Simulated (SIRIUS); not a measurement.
# PbF2 (Fluorocronite) (Fm-3m) in SIRIUS: reference runs, part 2 of 2

SIRIUS 7.10.0.

### 5 Single point, PBEsol, 17.01 Å³/atom (volume scaled by 0.98)

Contents of sirius.json:

```json
{
  "control": {
    "processing_unit": "cpu",
    "verbosity": 2,
    "num_bands_to_print": 22,
    "print_forces": true,
    "print_stress": true
  },
  "parameters": {
    "electronic_structure_method": "pseudopotential",
    "xc_functionals": ["XC_GGA_X_PBE_SOL", "XC_GGA_C_PBE_SOL"],
    "gk_cutoff": 9.2,
    "pw_cutoff": 18.4,
    "ngridk": [8, 8, 8],
    "shiftk": [0, 0, 0],
    "smearing": "fermi_dirac",
    "smearing_width": 0.0018374661,
    "num_bands": 22,
    "num_mag_dims": 0,
    "num_dft_iter": 100,
    "energy_tol": 1e-08,
    "density_tol": 1e-06
  },
  "iterative_solver": {
    "type": "davidson",
    "min_tolerance": 1e-09,
    "tolerance_scale": [0.1, 0.25]
  },
  "mixer": {
    "type": "anderson",
    "beta": 0.7,
    "max_history": 8
  },
  "settings": {
    "tol_ne": 1e-10,
    "pseudo_grid_cutoff": 6.5
  },
  "unit_cell": {
    "lattice_vectors": [
      [0.0, 5.562917307185, 5.562917307185],
      [5.562917307185, 0.0, 5.562917307185],
      [5.562917307185, 5.562917307185, 0.0]
    ],
    "atom_coordinate_units": "lattice",
    "atom_types": ["Pb", "F"],
    "atom_files": {
      "Pb": "Pb.json",
      "F": "F.json"
    },
    "atoms": {
      "Pb": [
        [0.0, 0.0, 0.0]
      ],
      "F": [
        [0.75, 0.75, 0.75],
        [0.25, 0.25, 0.25]
      ]
    }
  }
}
```

The run is started by

```console
$ upf_to_json Pb.upf
$ upf_to_json F.upf
$ OMP_NUM_THREADS=1 sirius.scf --input=sirius.json --output=out.json --task=0
```

It converged, with:

- Free energy: -3251.0358 eV
- Pressure: 0.5 GPa
- Band gap on the k mesh: 4.31 eV

Caveat: spin-orbit coupling is left out, which as a rule narrows the gap of such compounds by several tenths of an eV.

### 6 Single point, PBEsol, 17.70 Å³/atom (volume scaled by 1.02)

Edit sirius.json of step 5 so:

```diff
@@ -39,5 +39,5 @@
     "lattice_vectors": [
-      [0.0, 5.562917307185, 5.562917307185],
-      [5.562917307185, 0.0, 5.562917307185],
-      [5.562917307185, 5.562917307185, 0.0]
+      [0.0, 5.637596249297, 5.637596249297],
+      [5.637596249297, 0.0, 5.637596249297],
+      [5.637596249297, 5.637596249297, 0.0]
     ],
```

Potentials or basis: PseudoDojo 0.4.1 PBEsol standard (scalar relativistic).

The run is started by

```console
$ upf_to_json Pb.upf
$ upf_to_json F.upf
$ OMP_NUM_THREADS=1 sirius.scf --input=sirius.json --output=out.json --task=0
```

Results (log left out):

```
Free energy            : -3251.0229 eV
Pressure               : -2.4 GPa
Band gap on the k mesh : 4.32 eV
```

Caveat: spin-orbit coupling is left out, which as a rule narrows the gap of such compounds by several tenths of an eV.

### 7 Single point, PBEsol, 18.05 Å³/atom (volume scaled by 1.04)

Edit sirius.json of step 6 so:

```diff
@@ -39,5 +39,5 @@
     "lattice_vectors": [
-      [0.0, 5.637596249297, 5.637596249297],
-      [5.637596249297, 0.0, 5.637596249297],
-      [5.637596249297, 5.637596249297, 0.0]
+      [0.0, 5.674205042912, 5.674205042912],
+      [5.674205042912, 0.0, 5.674205042912],
+      [5.674205042912, 5.674205042912, 0.0]
     ],
```

Potentials or basis: PseudoDojo 0.4.1 PBEsol standard (scalar relativistic).

The run is started by

```console
$ upf_to_json Pb.upf
$ upf_to_json F.upf
$ OMP_NUM_THREADS=1 sirius.scf --input=sirius.json --output=out.json --task=0
```

The program printed:

```text
[info] SIRIUS version : 7.10.0
[info] number of MPI ranks           : 1
[info] MPI grid                      : 1 1
[info] maximum number of OMP threads : 1
[fft] FFT context for density and potential
[fft] =====================================
[fft]   comm size                             : 1
[fft]   plane wave cutoff                     : 18.4
[fft]   grid size                             : 50 50 50   total : 125000
[fft]   grid limits                           : -24 25   -24 25   -24 25
[fft]   number of G-vectors within the cutoff : 19259
[fft]   local number of G-vectors             : 19259
[fft]   number of G-shells                    : 1026
[fft] FFT context for coarse grid
[fft] =====================================
[fft]   comm size                             : 1
[fft]   plane wave cutoff                     : 18.4
[fft]   grid size                             : 50 50 50   total : 125000
[fft]   grid limits                           : -24 25   -24 25   -24 25
[fft]   number of G-vectors within the cutoff : 19259
[fft]   local number of G-vectors             : 19259
[fft]   number of G-shells                    : 1026
[unit cell] lattice vectors
[unit cell]   a1 :       0.0000000000      5.6742050429      5.6742050429
[unit cell]   a2 :       5.6742050429      0.0000000000      5.6742050429
[unit cell]   a3 :       5.6742050429      5.6742050429      0.0000000000
[unit cell] reciprocal lattice vectors
[unit cell]   b1 :      -0.5536621659      0.5536621659      0.5536621659
[unit cell]   b2 :       0.5536621659     -0.5536621659      0.5536621659
[unit cell]   b3 :       0.5536621659      0.5536621659     -0.5536621659
[unit cell] unit cell volume :       365.38025273 [a.u.^3]
[unit cell] 1/sqrt(omega)    :         0.05231515
[unit cell] MT volume        :         0.00000000 ( 0.00%)
[unit cell] IT volume        :       365.38025273 (100.00%)
[unit cell] number of atom types : 2
[unit cell] type id : 0 symbol : Pb mt_radius :  16.770000 num_atoms : 1
[... 358 lines left out ...]
[find] valence_eval_sum               :      -4.79572752
[find] <rho|V^{XC}>                   :     -23.57608391
[find] <rho|E^{XC}>                   :     -30.62563871
[find] <mag|B^{XC}>                   :       0.00000000
[find] <rho|V^{H}>                    :      59.36388712
[find] one-electron contribution      :     -40.58353073 (Ha),     -81.16706147 (Ry)
[find] hartree contribution           :      29.68194356
[find] xc contribution                :     -30.62563871
[find] ewald contribution             :     -77.94493499
[find] PAW contribution               :       0.00000000
[find] smearing (-TS)                 :      -0.00000000
[find] SCF correction                 :      -0.00001269
[find] Total energy                   :    -119.47217356 (Ha),    -238.94434712 (Ry)
[find] Free energy (E-TS)             :    -119.47217356 (Ha),    -238.94434712 (Ry)
[find] band gap (eV)                  :       4.32110521
[find] Efermi                         :       0.21227909
[ground_state] === stress tensor components [kbar] ===
[ground_state] === stress_kin ===
[ground_state] -35823.047004    0.000000   -0.000000
[ground_state]     0.000000-35823.047004   -0.000000
[ground_state]    -0.000000   -0.000000-35823.047004
[ground_state] === stress_har ===
[ground_state] -7966.794485    0.000000    0.000000
[ground_state]     0.000000-7966.794485   -0.000000
[ground_state]     0.000000   -0.000000-7966.794485
[ground_state] === stress_ewald ===
[ground_state] 20920.842901   -0.000000   -0.000000
[ground_state]    -0.00000020920.842901    0.000000
[ground_state]    -0.000000    0.00000020920.842901
[ground_state] === stress_vloc ===
[ground_state]  4536.889000   -0.000000    0.000000
[ground_state]    -0.000000 4536.889000    0.000000
[ground_state]     0.000000    0.000000 4536.889000
[ground_state] === stress_xc ===
[ground_state] -5540.244112    0.000000   -0.000000
[ground_state]     0.000000-5540.244112   -0.000000
[ground_state]    -0.000000   -0.000000-5540.244112
[ground_state] === stress_core ===
[ground_state] 11359.173964   -0.000000   -0.000000
[ground_state]    -0.00000011359.173964    0.000000
[ground_state]    -0.000000    0.00000011359.173964
[ground_state] === stress_nonloc ===
[ground_state] 12549.025109   -0.000000    0.000000
[ground_state]    -0.00000012549.025109    0.000000
[ground_state]     0.000000    0.00000012549.025109
[ground_state] === stress_us_nl ===
[ground_state] 12549.025109   -0.000000    0.000000
[ground_state]    -0.00000012549.025109    0.000000
[ground_state]     0.000000    0.00000012549.025109
[ground_state] === stress_total ===
[ground_state]    35.845373   -0.000000   -0.000000
[ground_state]    -0.000000   35.845373    0.000000
[ground_state]    -0.000000    0.000000   35.845373
[ground_state] ==== total Forces in Ha/bohr =====
[ground_state] atom:    0, force:       0.0000000      0.0000000      0.0000000
[ground_state] atom:    1, force:       0.0000000     -0.0000000     -0.0000000
[ground_state] atom:    2, force:      -0.0000000     -0.0000000     -0.0000000
[ground_state] ==== ultrasoft contribution from Qij =====
[ground_state] atom:    0, force:       0.0000000      0.0000000      0.0000000
[ground_state] atom:    1, force:       0.0000000      0.0000000      0.0000000
[ground_state] atom:    2, force:       0.0000000      0.0000000      0.0000000
[ground_state] ==== non-local contribution from Beta-projector =====
[ground_state] atom:    0, force:       0.0000000      0.0000000      0.0000000
[ground_state] atom:    1, force:       0.0000000      0.0000000      0.0000000
[ground_state] atom:    2, force:      -0.0000000      0.0000000      0.0000000
[ground_state] ==== contribution from local potential =====
[ground_state] atom:    0, force:       0.0000000      0.0000000      0.0000000
[ground_state] atom:    1, force:      -0.0000000     -0.0000000     -0.0000000
[ground_state] atom:    2, force:      -0.0000000     -0.0000000     -0.0000000
[ground_state] ==== contribution from core density =====
[ground_state] atom:    0, force:       0.0000000      0.0000000      0.0000000
[ground_state] atom:    1, force:       0.0000000      0.0000000      0.0000000
[ground_state] atom:    2, force:      -0.0000000     -0.0000000     -0.0000000
[ground_state] ==== Ewald forces from ions =====
[ground_state] atom:    0, force:       0.0000000      0.0000000      0.0000000
[ground_state] atom:    1, force:      -0.0000000     -0.0000000     -0.0000000
[ground_state] atom:    2, force:       0.0000000     -0.0000000     -0.0000000
[~DFT_ground_state] local op. applied: 18375
[~DFT_ground_state] evp. work count: 3540.21
[~DFT_ground_state] number of iterative solver steps: 1305
```

What came out:

| Item | Value |
| --- | --- |
| Free energy | -3251.0035 eV |
| Pressure | -3.6 GPa |
| Band gap on the k mesh | 4.32 eV |

Caveat: spin-orbit coupling is left out, which as a rule narrows the gap of such compounds by several tenths of an eV.

### 8 Single point, PBEsol, 18.39 Å³/atom (volume scaled by 1.06)

Edit sirius.json of step 7 so:

```diff
@@ -39,5 +39,5 @@
     "lattice_vectors": [
-      [0.0, 5.674205042912, 5.674205042912],
-      [5.674205042912, 0.0, 5.674205042912],
-      [5.674205042912, 5.674205042912, 0.0]
+      [0.0, 5.710347450797, 5.710347450797],
+      [5.710347450797, 0.0, 5.710347450797],
+      [5.710347450797, 5.710347450797, 0.0]
     ],
```

The run is started by

```console
$ upf_to_json Pb.upf
$ upf_to_json F.upf
$ OMP_NUM_THREADS=1 sirius.scf --input=sirius.json --output=out.json --task=0
```

It converged, with:

```yaml
Free_energy: -3250.9767 eV
Pressure: -4.6 GPa
Band_gap_on_the_k_mesh: 4.31 eV
```

Caveat: spin-orbit coupling is left out, which as a rule narrows the gap of such compounds by several tenths of an eV.

### 9 Equation of state, PBEsol

Potentials or basis: PseudoDojo 0.4.1 PBEsol standard (scalar relativistic).

No new run: the results of the series are fitted here.

Results:

```yaml
Equilibrium_volume: 17.12 Å³/atom
Bulk_modulus: 77 GPa
Pressure_derivative_of_the_bulk_modulus: 4.8
```

Energy against volume, from the lowest point:
```
volume (Å³/atom)  energy (meV/atom)
          16.313               9.72
          16.660               2.89
          17.007               0.00
          17.354               0.60
          17.701               4.31
          18.048              10.77
          18.395              19.69
```

The run has no spin-orbit coupling, so splittings on Pb are missing.
